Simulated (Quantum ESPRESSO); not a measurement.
# Moving the choice of potentials or basis in MnAu

The cell as given:

```cif
data_structure
_symmetry_space_group_name_H-M 'Pm-3m'
_symmetry_Int_Tables_number 221
_cell_length_a 3.2078
_cell_length_b 3.2078
_cell_length_c 3.2078
_cell_angle_alpha 90.000
_cell_angle_beta 90.000
_cell_angle_gamma 90.000
_cell_volume 33.01
loop_
_atom_site_label
_atom_site_type_symbol
_atom_site_symmetry_multiplicity
_atom_site_Wyckoff_symbol
_atom_site_fract_x
_atom_site_fract_y
_atom_site_fract_z
_atom_site_occupancy
Au1 Au 1 a 0.00000 0.00000 0.00000 1
Mn1 Mn 1 b 0.50000 0.50000 0.50000 1
```

The cell comes from a database or a generator and needn't be the stable form of this composition.

Kept alike: task relaxation of cell and atoms; functional PBEsol; k mesh 8 × 8 × 8; occupations fermi-dirac, width 0.05 eV; collinear spin, ferromagnetic start. Program: Quantum ESPRESSO. Cutoffs run from 612 to 1769 eV. The mesh is that of the run's cell of 2 atoms. No spin-orbit coupling.

| choice of potentials or basis | volume (Å³/atom) | moment of the cell (μB) |
| --- | --- | --- |
| GBRV 1.5 PBEsol | 15.612 | 3.93 |
| PseudoDojo 0.4 SR PBEsol stringent | 15.608 | 3.90 |
| PseudoDojo 0.4.1 SR PBEsol standard | 15.689 | 3.96 |

The relaxations keep at least the cell's symmetry (Pm-3m). For a metal such a mesh leaves the last digits unconverged. Relaxations stop with a little pressure left, so the last digits of a volume or edge aren't settled. The runs hold the magnetic state that their start led to, which needn't be the lowest.

The volume runs from 15.608 (PseudoDojo 0.4 SR PBEsol stringent) to 15.689 Å³/atom (PseudoDojo 0.4.1 SR PBEsol standard). The moment of the cell runs from 3.90 (PseudoDojo 0.4 SR PBEsol stringent) to 3.96 μB (PseudoDojo 0.4.1 SR PBEsol standard).

Cost: 3 timed runs behind this (PBEsol cell relaxation; inputs of 2 atoms) needed 99 s to 7.5 min of wall time each, on 2 MPI ranks of Arm Neoverse V1. Launch command: `OMP_NUM_THREADS=1 mpirun -n 2 pw.x -nk 2 -in pw.in > pw.out`. The hosts were shared with other jobs. Quantum ESPRESSO was version 7.5.
